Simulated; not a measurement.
# MnAu (P4/mmm): further runs

One crystal, MnAu, is run at these levels: LDA; tasks: single point, equation of state.

All numbers are computed with an electronic-structure code; they aren't measurements. Logs are shortened: lines on timing, memory, paths and dates and some standing lists are left out, and cuts for length are marked.

**1. The structure**

The structure is tetragonal, space group P4/mmm (No. 123). Conventional cell: a = 3.189 Å, b = 3.189 Å, c = 3.310 Å, α = 90.00°, β = 90.00°, γ = 90.00°. Au (site symmetry 4/mmm) has 8 Mn at 2.80 Å and 4 Au at 3.19 Å as nearest neighbours. Mn (site symmetry 4/mmm) has 8 Au at 2.80 Å and 4 Mn at 3.19 Å as nearest neighbours.

The cell comes from a database or a generator and needn't be the stable form of this composition.

**2. Single point, LDA, collinear spin, ferromagnetic start, 15.82 Å³/atom (volume scaled by 0.94)**

input.yaml

```yaml
crystal:
  lattice:
    - [3.1236307145, 0.0, 0.0]
    - [0.0, 3.1236307145, 0.0]
    - [0.0, 0.0, 3.2422958166]
  atoms:
    - { symbol: Au, position: [0.0, 0.0, 0.0] }
    - { symbol: Mn, position: [0.5, 0.5, 0.5], spin: 4.0 }
kpoints:
  mp_grid: { grid: [8, 8, 8] }
scf:
  occupations: { method: fermi_dirac, width: 0.05 }
hamiltonian:
  xc: lda
  pseudopotentials: { kind: all_electron, lapw: { basis_error: 0.001 } }
magnetization:
  spin_polarized: true
output:
  forces: true
  stress: true
  eigenvalues: true
```

Potentials or basis: all-electron LAPW, scalar-relativistic.

On the command line:

```bash
$ dft run input.yaml --threads 2 --pin off --max-ram 6144MiB --backend cpu --events-out ev --progress --plain --runs-dir out
```

The log of the run:

```text
Warning: RAYON_NUM_THREADS=2 ignored (pool sized by the plan → 2); use --threads N
LAPW: plane waves up to 8.264 Å⁻¹, error target 1.0e-3 eV per atom; small_component_spin mean_spin; Mn in spheres of 1.327 Å, 15 of its electrons in bands, Dirac shells []; Au in spheres of 1.412 Å, 43 of its electrons in bands, Dirac shells [] (how accurate: hamiltonian.pseudopotentials.lapw.basis_error, Limitations)
Engine: dft, aarch64-unknown-linux-gnu
Pseudopotentials: kind: all_electron
Pseudopotential: Au, LAPW, valence charge 43, lapw/all_electron/scalar/gaussian/Au, Koelling and Harmon's equation, gaussian nucleus
Pseudopotential: Mn, LAPW, valence charge 15, lapw/all_electron/scalar/gaussian/Mn, Koelling and Harmon's equation, gaussian nucleus
Functional definition: SPW92
  exchange = slater_x
  correlation = pw_c
Crystal: 2 atoms, lattice volume = 31.635 Å³
Basis set: ecut = 260.200859615101 eV, 297 PW (Γ), exchange–correlation at level 2
Bands: 38, of which v1, the nominal top of the filled ones, is band 29 counted from 1 (28 counted from 0)
Symmetry: 16 space group operations
Space group: P4/mmm (ITA 123), of the structure as read, at distance tolerance 3.2e-5 Å
Magnetic group: BNS 123.339 (UNI 999), of the structure as read, at distance tolerance 3.2e-5 Å
k-points: 75 of 512
Non-local potential: Au, projectors of the file, none
Non-local potential: Mn, projectors of the file, none
Initial density: superposition of atomic densities (chi_scale 0.1, normalization cell, long waves kept (reshape's long-wave potential 0.00 eV rms))
Starting moments: Σ|m| = 4 μB on 1 of 2 sites
Initial wavefunctions: plane waves of lowest kinetic energy (no species holds an atomic orbital)
Functional: x = slater, c = lda
iter 1 solved again at ethr=2.62e-3 eV; its pass at ethr=1.00e-1 eV (dr2=1.52e0 eV) is discarded
SCF iter   1: F=—  HF=-548411.930758 eV  |F-HF|=—  |Δ(HF+E_count)|=         —  Δρ=3.25e-2 (↑2.20e-2 ↓3.25e-2)  dr2=1.52e0  dr2_m=9.65e-3  M=3.860 μB ∫|m|=3.897 μB  β_m=0.30  ethr=2.62e-3  ⟨swp⟩=2.0  Hψ=36171  notcnv=0
Mixer restart at iter 1: flushing history
preconditioner: auto → Kerker (q_TF=auto, 3.018 Å⁻¹)  [metal: Δε(μ)=0.015 eV  Ē_g=11.495 eV  σ=0.050 eV  W_gap=0.08  n_scr=18 (ndim 8)  ℏωp=28.0 eV  f_vac=0.000  D(μ)=1.66/eV (n_scr^D=18)]
spin=Collinear: Kerker preconditioning applied to the charge; magnetization (m = ρ↑ − ρ↓) channel mixes plain (no charge-response kernel on spin).
iter 2 solved again at ethr=5.05e-5 eV; its pass at ethr=2.62e-3 eV (dr2=2.93e-2 eV) is discarded
SCF iter   2: F=—  HF=-548410.925744 eV  |F-HF|=—  |Δ(HF+E_count)|=    1.01e0  Δρ=6.54e-3 (↑4.35e-3 ↓6.54e-3)  dr2=2.93e-2  dr2_m=1.26e-3  M=3.898 μB ∫|m|=3.975 μB  β_m=0.29  ethr=5.05e-5  ⟨swp⟩=2.0  Hψ=28317  notcnv=0
SCF iter   3: F=—  HF=-548410.872000 eV  |F-HF|=—  |Δ(HF+E_count)|=         —  Δρ=5.55e-3 (↑4.50e-3 ↓5.55e-3)  dr2=4.04e-2  dr2_m=7.71e-4  M=3.896 μB ∫|m|=3.978 μB  β_m=0.39  ethr=5.04e-5  ⟨swp⟩=2.0  Hψ=16079  notcnv=0
the basis was enlarged: its passes take 994.0 KiB over the memory plan, 2 of 2 planned eigensolver slots
SCF iter   4: F=—  HF=-548410.858812 eV  |F-HF|=—  |Δ(HF+E_count)|=   1.32e-2  Δρ=3.66e-3 (↑2.93e-3 ↓3.66e-3)  dr2=1.89e-2  dr2_m=2.27e-4  M=3.890 μB ∫|m|=3.980 μB  β_m=0.49  ethr=5.04e-5  ⟨swp⟩=2.0  Hψ=15272  notcnv=0
SCF iter   5: F=—  HF=-548410.853984 eV  |F-HF|=—  |Δ(HF+E_count)|=   4.83e-3  Δρ=1.62e-3 (↑1.49e-3 ↓1.62e-3)  dr2=5.30e-3  dr2_m=1.42e-5  M=3.888 μB ∫|m|=3.986 μB  β_m=0.57  ethr=3.26e-5  ⟨swp⟩=2.0  Hψ=15795  notcnv=0
SCF iter   6: F=—  HF=-548410.853723 eV  |F-HF|=—  |Δ(HF+E_count)|=   2.61e-4  Δρ=8.07e-4 (↑7.65e-4 ↓8.07e-4)  dr2=1.50e-3  dr2_m=1.33e-6  M=3.885 μB ∫|m|=3.987 μB  β_m=0.72  ethr=9.13e-6  ⟨swp⟩=2.0  Hψ=15937  notcnv=0
SCF iter   7: F=—  HF=-548410.853665 eV  |F-HF|=—  |Δ(HF+E_count)|=   5.83e-5  Δρ=2.61e-4 (↑2.61e-4 ↓2.29e-4)  dr2=1.44e-4  dr2_m=1.17e-6  M=3.887 μB ∫|m|=3.989 μB  β_m=0.86  ethr=2.59e-6  ⟨swp⟩=2.0  Hψ=15947  notcnv=0
SCF iter   8: F=—  HF=-548410.853643 eV  |F-HF|=—  |Δ(HF+E_count)|=   2.17e-5  Δρ=5.38e-5 (↑4.32e-5 ↓5.38e-5)  dr2=2.00e-6  dr2_m=6.14e-8  M=3.888 μB ∫|m|=3.990 μB  β_m=0.93  ethr=2.48e-7  ⟨swp⟩=2.0  Hψ=15986  notcnv=0
SCF iter   9: F=—  HF=-548410.853643 eV  |F-HF|=—  |Δ(HF+E_count)|=   7.03e-7  Δρ=1.79e-5 (↑1.61e-5 ↓1.79e-5)  dr2=3.31e-7  dr2_m=2.80e-9  M=3.888 μB ∫|m|=3.990 μB  β_m=0.97  ethr=3.44e-9  ⟨swp⟩=2.0  Hψ=15986  notcnv=0
SCF iter  10: F=—  HF=-548410.853643 eV  |F-HF|=—  |Δ(HF+E_count)|=   7.71e-8  Δρ=3.91e-6 (↑3.91e-6 ↓3.77e-6)  dr2=2.03e-8  dr2_m=5.81e-11  M=3.888 μB ∫|m|=3.990 μB  β_m=0.98  ethr=5.70e-10  ⟨swp⟩=2.0  Hψ=15986  notcnv=0
SCF iter  11: F=-548410.853643 eV  HF=-548410.853643 eV  |F-HF|=1.86e-9  |Δ(HF+E_count)|=   9.55e-9  Δρ=1.05e-6 (↑1.05e-6 ↓1.03e-6)  dr2=1.36e-9  dr2_m=1.62e-12  M=3.888 μB ∫|m|=3.990 μB  ethr=3.50e-11  ⟨swp⟩=2.0  Hψ=15986  notcnv=0
SCF 1 converged in 11 iterations: F = -548410.853643 eV  dr2 = 1.36e-9
SCF converged after 11 iterations
Magnetization: 3.8877 μB (30.9439 up, 27.0561 down)
Absolute magnetization: 3.9899 μB (∫|ρ↑−ρ↓|)
Spin contamination: 0.1061 ħ² per cell (⟨S²⟩ above its minimum at these occupations)
Per-site moments (μB) at R_I (Å): [(0.08367207504398522, 1.4123564624001226), (3.7444620039578016, 1.3274710389498448)]
Free energy (F): -548410.853643 eV
Harris-Foulkes:  -548410.853643 eV  (|F-HF|=1.86e-9)
Internal energy: -548410.843681 eV  (E = F + TS)
E sigma→0 (E₀):  -548410.848662 eV
Entropy (-TS):   -0.009961 eV (-4.981 meV/atom)
Fermi energy:    20.529993 eV
--- Per-component energies (eV) ---
  E_band       = -4222.772562
  E_kinetic    = 620884.864463
  E_xc         = -10993.638425
  E_electrostatic = -1158302.069719  (all electrons and nuclei)
  E_smearing   = -0.009961  (= −TS)
  E_closure    = 0.000000  (closes the sum)
  E_atoms      = -548396.343186  (free atoms, spherical and without spin; not in F)
  Σ components = -548410.853643   (vs F -548410.853643, Δ=0.00e0)
  Basis errors (estimates in eV, not in F): energy 2.6e-4 per atom: plane waves 2.3e-4 (1.2e-4 summed), levels above the bands 5.7e-124, relativity 5.5e-9, radial functions 3.1e-5, core shells 2.8e-8; eigenvalues (radial functions only) 2.9e-6; not estimated: angular momenta, meshes, grids; target (lapw.basis_error) 1.0e-3; muffin-tin radii Mn 1.327 Å, Au 1.412 Å
--- Forces (eV/Å), atoms counted from 1 ---
  atom   1  Au    -0.00000000     0.00000000     0.00000000
  atom   2  Mn     0.00000000    -0.00000000     0.00000000
  max |Σ_I F_I| component: 2.27e-30 eV/Å
--- Stress (GPa, compression-positive) ---
       -7.122709       0.000000       0.000000
        0.000000      -7.122709       0.000000
        0.000000       0.000000      -7.718513
  P = ⅓ Tr σ = -7.3213 GPa (-73.213 kbar)
--- Band table (eV; the first three rows and the last of 150) ---
  k-point 0 ↑: bands = ["-302.5747", "-302.5747", "-302.5698", "-302.5508", "-302.5481", "-85.7091", "-59.8922", "-58.8192", "-58.8035", "-58.8018", "-58.8018", "-58.7901", "-58.7874", "-58.7874", "-37.0050", "-36.9898", "-36.9898", "-29.0018", "-28.9751", "-28.9751", "10.9428", "14.0155", "14.0178", "16.0516", "16.0516", "16.2509", "18.2873", "18.4624", "19.2828", "19.3231", "19.3231", "26.1027", "27.2307", "27.2307", "32.4519", "34.2781", "34.6694", "37.8079"]
  k-point 1 ↑: bands = ["-302.5747", "-302.5747", "-302.5698", "-302.5508", "-302.5481", "-85.7090", "-59.8920", "-58.8192", "-58.8035", "-58.8018", "-58.8018", "-58.7901", "-58.7874", "-58.7874", "-37.0088", "-36.9894", "-36.9894", "-29.0055", "-28.9750", "-28.9750", "11.2063", "14.1056", "14.1582", "16.0278", "16.0278", "16.3124", "18.1650", "18.4858", "19.1027", "19.1027", "19.2035", "24.6405", "27.7961", "27.7961", "33.5758", "34.4039", "34.8742", "37.8012"]
  k-point 2 ↑: bands = ["-302.5747", "-302.5747", "-302.5698", "-302.5508", "-302.5481", "-85.7088", "-59.8916", "-58.8192", "-58.8035", "-58.8018", "-58.8018", "-58.7901", "-58.7874", "-58.7874", "-37.0181", "-36.9885", "-36.9885", "-29.0142", "-28.9750", "-28.9750", "11.9394", "14.3485", "14.5333", "15.9720", "15.9720", "16.4763", "17.8436", "18.5192", "18.6384", "18.6384", "18.9967", "22.1426", "29.2784", "29.2784", "33.7112", "33.8601", "37.7042", "37.7872"]
  k-point 74 ↓: bands = ["-302.5600", "-302.5600", "-302.5550", "-302.5378", "-302.5356", "-85.6281", "-58.7977", "-58.7838", "-58.7818", "-58.7818", "-58.7714", "-58.7692", "-58.7692", "-56.0397", "-36.9409", "-36.9409", "-36.9346", "-25.2770", "-25.2770", "-25.2739", "14.6133", "14.7274", "14.7274", "17.5047", "17.6862", "19.0626", "19.1341", "19.1341", "22.4774", "22.5885", "23.9154", "27.5744", "27.5744", "27.6849", "27.8493", "28.4454", "28.4454", "28.7803"]
```

Run time: 40 s. Hardware: 2 threads of Arm Neoverse V1, shared host; peak memory 0.66 GiB.

Results:

```
Free energy            : -548410.8536 eV
Pressure               : -7.3 GPa
Band gap on the k mesh : none (metal or under the smearing width)
Net moment             : 3.89 μB per cell
Absolute moment        : 3.99 μB per cell
Site moments           : Au +0.08; Mn +3.74 μB
```

**3. Single point, LDA, collinear spin, ferromagnetic start, 16.15 Å³/atom (volume scaled by 0.96)**

input.yaml, as its differences from that of step 2:

```diff
@@ -2,5 +2,5 @@
   lattice:
-    - [3.1236307145, 0.0, 0.0]
-    - [0.0, 3.1236307145, 0.0]
-    - [0.0, 0.0, 3.2422958166]
+    - [3.1456288387, 0.0, 0.0]
+    - [0.0, 3.1456288387, 0.0]
+    - [0.0, 0.0, 3.265129638]
   atoms:
```

Potentials or basis: all-electron LAPW, scalar-relativistic.

On the command line:

```bash
$ dft run input.yaml --threads 2 --pin off --max-ram 6144MiB --backend cpu --events-out ev --progress --plain --runs-dir out
```

Run time: 40 s. Hardware: 2 threads of Arm Neoverse V1, shared host; peak memory 0.66 GiB.

It converged, with:

* Free energy: -548410.8178 eV
* Pressure: -9.7 GPa
* Band gap on the k mesh: none (metal or under the smearing width)
* Net moment: 3.92 μB per cell
* Absolute moment: 4.03 μB per cell
* Site moments: Au +0.08; Mn +3.79 μB

**4. Single point, LDA, collinear spin, ferromagnetic start, 16.49 Å³/atom (volume scaled by 0.98)**

input.yaml, as its differences from that of step 3:

```diff
@@ -2,5 +2,5 @@
   lattice:
-    - [3.1456288387, 0.0, 0.0]
-    - [0.0, 3.1456288387, 0.0]
-    - [0.0, 0.0, 3.265129638]
+    - [3.1673235162, 0.0, 0.0]
+    - [0.0, 3.1673235162, 0.0]
+    - [0.0, 0.0, 3.287648485]
   atoms:
```

On the command line:

```bash
$ dft run input.yaml --threads 2 --pin off --max-ram 6144MiB --backend cpu --events-out ev --progress --plain --runs-dir out
```

Wall time 40 s (2 threads of Arm Neoverse V1, shared host); peak memory 0.66 GiB.

It converged, with:

```
Free energy            : -548410.7730 eV
Pressure               : -11.6 GPa
Band gap on the k mesh : none (metal or under the smearing width)
Net moment             : 3.97 μB per cell
Absolute moment        : 4.08 μB per cell
Site moments           : Au +0.07; Mn +3.84 μB
```

**5. Single point, LDA, collinear spin, ferromagnetic start, 16.83 Å³/atom**

input.yaml, as its differences from that of step 4:

```diff
@@ -2,5 +2,5 @@
   lattice:
-    - [3.1673235162, 0.0, 0.0]
-    - [0.0, 3.1673235162, 0.0]
-    - [0.0, 0.0, 3.287648485]
+    - [3.188725, 0.0, 0.0]
+    - [0.0, 3.188725, 0.0]
+    - [0.0, 0.0, 3.309863]
   atoms:
```

On the command line:

```bash
$ dft run input.yaml --threads 2 --pin off --max-ram 6144MiB --backend cpu --events-out ev --progress --plain --runs-dir out
```

Run time: 41 s. Hardware: 2 threads of Arm Neoverse V1, shared host; peak memory 0.65 GiB.

Results (log left out):

```yaml
Free_energy: -548410.7209 eV
Pressure: -13.2 GPa
Band_gap_on_the_k_mesh: none (metal or under the smearing width)
Net_moment: 4.02 μB per cell
Absolute_moment: 4.13 μB per cell
Site_moments: Au +0.07; Mn +3.89 μB
```

**6. Single point, LDA, collinear spin, ferromagnetic start, 17.16 Å³/atom (volume scaled by 1.02)**

input.yaml, as its differences from that of step 5:

```diff
@@ -2,5 +2,5 @@
   lattice:
-    - [3.188725, 0.0, 0.0]
-    - [0.0, 3.188725, 0.0]
-    - [0.0, 0.0, 3.309863]
+    - [3.2098429995, 0.0, 0.0]
+    - [0.0, 3.2098429995, 0.0]
+    - [0.0, 0.0, 3.3317832613]
   atoms:
```

Potentials or basis: all-electron LAPW, scalar-relativistic.

On the command line:

```bash
$ dft run input.yaml --threads 2 --pin off --max-ram 6144MiB --backend cpu --events-out ev --progress --plain --runs-dir out
```

Wall time 38 s (2 threads of Arm Neoverse V1, shared host); peak memory 0.66 GiB.

It converged, with:

- Free energy: -548410.6628 eV
- Pressure: -14.5 GPa
- Band gap on the k mesh: none (metal or under the smearing width)
- Net moment: 4.08 μB per cell
- Absolute moment: 4.18 μB per cell
- Site moments: Au +0.07; Mn +3.94 μB

**7. Single point, LDA, collinear spin, ferromagnetic start, 17.50 Å³/atom (volume scaled by 1.04)**

input.yaml, as its differences from that of step 6:

```diff
@@ -2,5 +2,5 @@
   lattice:
-    - [3.2098429995, 0.0, 0.0]
-    - [0.0, 3.2098429995, 0.0]
-    - [0.0, 0.0, 3.3317832613]
+    - [3.2306867199, 0.0, 0.0]
+    - [0.0, 3.2306867199, 0.0]
+    - [0.0, 0.0, 3.3534188238]
   atoms:
```

On the command line:

```bash
$ dft run input.yaml --threads 2 --pin off --max-ram 6144MiB --backend cpu --events-out ev --progress --plain --runs-dir out
```

Run time: 39 s. Hardware: 2 threads of Arm Neoverse V1, shared host; peak memory 0.64 GiB.

Results (log left out):

* Free energy: -548410.5994 eV
* Pressure: -15.7 GPa
* Band gap on the k mesh: none (metal or under the smearing width)
* Net moment: 4.12 μB per cell
* Absolute moment: 4.23 μB per cell
* Site moments: Au +0.07; Mn +3.99 μB

**8. Single point, LDA, collinear spin, ferromagnetic start, 17.84 Å³/atom (volume scaled by 1.06)**

input.yaml, as its differences from that of step 7:

```diff
@@ -2,5 +2,5 @@
   lattice:
-    - [3.2306867199, 0.0, 0.0]
-    - [0.0, 3.2306867199, 0.0]
-    - [0.0, 0.0, 3.3534188238]
+    - [3.2512648972, 0.0, 0.0]
+    - [0.0, 3.2512648972, 0.0]
+    - [0.0, 0.0, 3.3747787553]
   atoms:
```

On the command line:

```bash
$ dft run input.yaml --threads 2 --pin off --max-ram 6144MiB --backend cpu --events-out ev --progress --plain --runs-dir out
```

Wall time 39 s (2 threads of Arm Neoverse V1, shared host); peak memory 0.63 GiB.

Results (log left out):

```yaml
Free_energy: -548410.5310 eV
Pressure: -16.8 GPa
Band_gap_on_the_k_mesh: none (metal or under the smearing width)
Net_moment: 4.16 μB per cell
Absolute_moment: 4.26 μB per cell
Site_moments: Au +0.07; Mn +4.03 μB
```

**9. Equation of state, LDA, collinear spin, ferromagnetic start**

Potentials or basis: all-electron LAPW, scalar-relativistic.

No new run: the results of the series are fitted here.

Results:

| Quantity | Value |
| --- | --- |
| Equilibrium volume | 14.95 Å³/atom (rough: see the caveat) |
| Bulk modulus at fixed shape and positions | 155 GPa (rough) |

Energy against volume, from the lowest point:
| volume (Å³/atom) | energy (meV/atom) |
| --- | --- |
| 15.818 | 0.00 |
| 16.154 | 17.92 |
| 16.491 | 40.31 |
| 16.827 | 66.36 |
| 17.164 | 95.42 |
| 17.500 | 127.14 |
| 17.837 | 161.30 |

Caveat: the minimum lies near or beyond the end of the volumes run; the cell was scaled at fixed shape and fractional positions, which overstates the stiffness of a crystal with free parameters, most of all of layers and chains.
